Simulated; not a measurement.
# CaF2: rattled cells, part 2 of 2

The task, for CaF2: see what random moves of the atoms cost.

DFT r2SCAN, scalar-relativistic, plane waves, PAW. Earlier steps stand in the parts before.

## Step 9: Point rms move = 0.177 Å

input.yaml

```yaml
crystal:
  lattice:
    - [5.4663662727, 0.0238241128, -0.0061330376]
    - [-0.0238241128, -5.4527197837, -0.0311635113]
    - [0.0061330376, -0.0311635113, -5.4053379075]
  atoms:
    - { symbol: Ca, position: [-0.0080970108, 0.5117770016, 0.5043495008] }
    - { symbol: Ca, position: [0.4862811195, -0.0178458683, 0.5124662787] }
    - { symbol: Ca, position: [0.4565272795, 0.4897797787, 0.0126297653] }
    - { symbol: Ca, position: [-0.0069741843, 0.0010264217, 0.0206509284] }
    - { symbol: F, position: [0.2644168083, 0.2275325588, 0.2622867759] }
    - { symbol: F, position: [0.7692184892, 0.7766639559, 0.2308067136] }
    - { symbol: F, position: [0.7487567451, 0.2869367364, 0.7444075724] }
    - { symbol: F, position: [0.2633375042, 0.7193220539, 0.7684516312] }
    - { symbol: F, position: [0.7721560011, 0.7690017434, 0.7453753741] }
    - { symbol: F, position: [0.2245843288, 0.2540779088, 0.7279230897] }
    - { symbol: F, position: [0.2839399799, 0.7348424053, 0.2327482056] }
    - { symbol: F, position: [0.7458529395, 0.2468853038, 0.2379041644] }
basis:
  ecutwfc: 500
kpoints:
  mp_grid: { grid: [4, 4, 4] }
hamiltonian:
  xc: r2scan
scf:
  occupations: { method: gaussian, width: 0.05 }
output:
  forces: true
  stress: true
  eigenvalues: true
```

Command:

```console
dft run input.yaml --threads 2 --pin off --max-ram 5120MiB --backend cpu --events-out ev --progress --plain --runs-dir out
```

The program printed, cut to the lines that bear on the results:

```text
[...]
SCF converged after 7 iterations
Free energy (F): -13791.285308 eV
[...]
E sigma→0 (E₀):  -13791.285308 eV
Fermi energy:    7.015193 eV
[...]
--- Forces (eV/Å), atoms counted from 1 ---
  atom   1  Ca    -0.23746167     0.32518819     0.27082826
  atom   2  Ca     0.91772300    -0.64365395    -0.02947387
  atom   3  Ca     2.62334207     1.56511535     0.92980331
  atom   4  Ca     0.56345116    -0.88741526     1.36906367
  atom   5  F     -0.73167135    -0.08257517     0.29315338
  atom   6  F     -0.77998559     1.33959039    -1.21512730
  atom   7  F     -0.65371874     0.63085797    -0.14292570
  atom   8  F     -0.62095950    -1.22031546     1.11953179
[...]
--- Stress (GPa, compression-positive) ---
        1.977106       0.457034       1.389247
        0.457034       3.907010      -0.972036
        1.389247      -0.972036       4.469611
  P = ⅓ Tr σ = 3.4512 GPa (34.512 kbar)
--- Band table (eV; the first three rows and the last of 36) ---
[...]
```

It took 38 s on 2 threads of Arm Neoverse V2, shared host; peak memory 0.74 GiB.

## Step 10: At rms move = 0.336 Å

input.yaml

```yaml
crystal:
  lattice:
    - [5.3846758883, 0.1180550853, 0.0650238862]
    - [-0.1180550853, -5.5303410875, -0.0885852634]
    - [-0.0650238862, -0.0885852634, -5.1235382786]
  atoms:
    - { symbol: Ca, position: [0.0066961918, 0.4774298256, 0.4891600052] }
    - { symbol: Ca, position: [0.5489597618, 0.0915985704, 0.4672075435] }
    - { symbol: Ca, position: [0.5087720677, 0.4730365306, 0.0165717582] }
    - { symbol: Ca, position: [-0.0457732295, -0.0145682752, -0.0550512502] }
    - { symbol: F, position: [0.2882637866, 0.1921539285, 0.2448257049] }
    - { symbol: F, position: [0.6572271013, 0.6927700713, 0.2485369979] }
    - { symbol: F, position: [0.7653258565, 0.2621125631, 0.75725226] }
    - { symbol: F, position: [0.2713436959, 0.7823336835, 0.7487294937] }
    - { symbol: F, position: [0.7364348876, 0.734635589, 0.7884351688] }
    - { symbol: F, position: [0.2259683314, 0.2670547057, 0.7551019096] }
    - { symbol: F, position: [0.3039530263, 0.7709495882, 0.2659724617] }
    - { symbol: F, position: [0.7328285227, 0.2704932193, 0.2732579467] }
basis:
  ecutwfc: 500
kpoints:
  mp_grid: { grid: [4, 4, 4] }
hamiltonian:
  xc: r2scan
scf:
  occupations: { method: gaussian, width: 0.05 }
output:
  forces: true
  stress: true
  eigenvalues: true
```

Command:

```console
dft run input.yaml --threads 2 --pin off --max-ram 5120MiB --backend cpu --events-out ev --progress --plain --runs-dir out
```

The program printed, cut to the lines that bear on the results:

```text
[...]
SCF converged after 8 iterations
Free energy (F): -13783.618687 eV
[...]
E sigma→0 (E₀):  -13783.618687 eV
Fermi energy:    8.292200 eV
[...]
--- Forces (eV/Å), atoms counted from 1 ---
  atom   1  Ca     1.81143430    -3.21851076    -0.01763780
  atom   2  Ca    -6.72069081    11.38553359    -9.00734034
  atom   3  Ca    -3.59250423    -0.29897302     3.77367441
  atom   4  Ca     3.95108556     0.53995927    -2.54143132
  atom   5  F     -4.21663816    -2.65919405     2.03461593
  atom   6  F      6.38682763    -2.76241388    -3.25002428
  atom   7  F     -0.50894754    -1.01003160    -0.62397315
  atom   8  F     -1.15809608     0.31954448    -0.27250645
[...]
--- Stress (GPa, compression-positive) ---
       26.710891      -7.085238      -3.525426
       -7.085238      19.218899      -6.893833
       -3.525427      -6.893833      29.929315
  P = ⅓ Tr σ = 25.2864 GPa (252.864 kbar)
--- Band table (eV; the first three rows and the last of 36) ---
[...]
```

Wall time 35 s (2 threads of Arm Neoverse V2, shared host); peak memory 0.76 GiB.

## Step 11: rms move = 0.423 Å

input.yaml

```yaml
crystal:
  lattice:
    - [5.4853381855, 0.0301647108, -0.0549976793]
    - [-0.0301647108, -5.3121408906, -0.0410444536]
    - [0.0549976793, -0.0410444536, -5.5361018313]
  atoms:
    - { symbol: Ca, position: [0.0133476403, 0.5012587932, 0.5034626131] }
    - { symbol: Ca, position: [0.507360921, -0.0345156975, 0.492647277] }
    - { symbol: Ca, position: [0.4371058134, 0.5179090388, -0.0699931819] }
    - { symbol: Ca, position: [-0.041397129, -0.0264844119, 0.0164820353] }
    - { symbol: F, position: [0.3280609493, 0.2625839855, 0.2113277629] }
    - { symbol: F, position: [0.7756094588, 0.7630544456, 0.2392638736] }
    - { symbol: F, position: [0.6235818493, 0.2947068593, 0.8035145943] }
    - { symbol: F, position: [0.3287356689, 0.7547597156, 0.7386409185] }
    - { symbol: F, position: [0.8162593045, 0.7022129688, 0.7532641652] }
    - { symbol: F, position: [0.2489357039, 0.2594812751, 0.7244674019] }
    - { symbol: F, position: [0.3013838743, 0.7373693263, 0.3110928565] }
    - { symbol: F, position: [0.6610159454, 0.267663701, 0.2758296835] }
basis:
  ecutwfc: 500
kpoints:
  mp_grid: { grid: [4, 4, 4] }
hamiltonian:
  xc: r2scan
scf:
  occupations: { method: gaussian, width: 0.05 }
output:
  forces: true
  stress: true
  eigenvalues: true
```

Command:

```console
dft run input.yaml --threads 2 --pin off --max-ram 5120MiB --backend cpu --events-out ev --progress --plain --runs-dir out
```

The program printed, cut to the lines that bear on the results:

```text
Warning: RAYON_NUM_THREADS=2 ignored (pool sized by the plan → 2); use --threads N
[...]
[... 4 set-up lines as earlier in the session ...]
[...]
Crystal: 12 atoms, lattice volume = 161.285 Å³
Basis set: ecut = 500 eV, 4079 PW (Γ), exchange–correlation on 180×160×180 points (64 copies of the dense FFT grid, shifted against one another)
Bands: 60, of which v1, the nominal top of the filled ones, is band 48 counted from 1 (47 counted from 0)
[... 2 set-up lines as earlier in the session ...]
k-points: 36 of 64 (time reversal used)
[...]
SCF converged after 8 iterations
Free energy (F): -13782.697816 eV
[...]
E sigma→0 (E₀):  -13782.697816 eV
Fermi energy:    7.741980 eV
[...]
--- Forces (eV/Å), atoms counted from 1 ---
  atom   1  Ca     0.22988567     1.35017993     1.80334436
  atom   2  Ca     2.25453353    -3.91907878     0.30272711
  atom   3  Ca     0.03211877     0.10587141   -10.84928854
  atom   4  Ca     1.95665873    -3.19532684     1.47936018
  atom   5  F     -7.08868281     1.40055959    -0.01920031
  atom   6  F     -0.78168920     1.64258970    -1.91033130
  atom   7  F      8.22998484     7.49762657     3.98121628
  atom   8  F     -5.28461970    -5.41896919     3.12159325
[...]
--- Stress (GPa, compression-positive) ---
       23.159554       2.425448       0.617233
        2.425447      26.240088      -5.575477
        0.617233      -5.575477      20.794227
  P = ⅓ Tr σ = 23.3980 GPa (233.980 kbar)
--- Band table (eV; the first three rows and the last of 36) ---
[...]
```

Run time: 38 s. Hardware: 2 threads of Arm Neoverse V2, shared host; peak memory 0.8 GiB.

## Step 12: Results of the scan

Collected from the runs (energy zero: the undisturbed cell):

```csv
rms move (Å),ΔE (meV/atom),largest force (eV/Å),shortest distance (Å),pressure (GPa),gap on the mesh (eV)
0.000,0.0,0.00,2.37,-1.1,7.96
0.054,76.9,1.38,2.16,10.5,7.81
0.175,135.3,2.99,2.06,5.7,7.09
0.177,98.8,3.19,2.04,3.5,7.48
0.203,157.3,1.85,2.06,-1.4,6.67
0.234,174.4,3.06,2.04,1.7,6.38
0.320,441.2,16.58,1.60,15.5,7.37
0.336,737.7,16.00,1.69,25.3,4.87
0.423,814.5,11.82,1.72,23.4,4.12
```

## Step 13: Summary of results

The summary covers parts 1 to 2.

| quantity | value |
| --- | --- |
| costliest cell | 814.5 meV/atom at an rms move of 0.423 Å |

**Reading.** The cost runs from 76.9 to 814.5 meV/atom. Energy over the square of the rms move lies between 3.2 and 26.3 eV/Å² per atom; a harmonic solid under isotropic random moves would keep it roughly constant, while strain and close contacts change it. The gap on the mesh stays between 4.12 and 7.96 eV. Where forces pass 15 eV/Å atoms stand far too close, the PAW spheres overlap strongly and those numbers are rough.
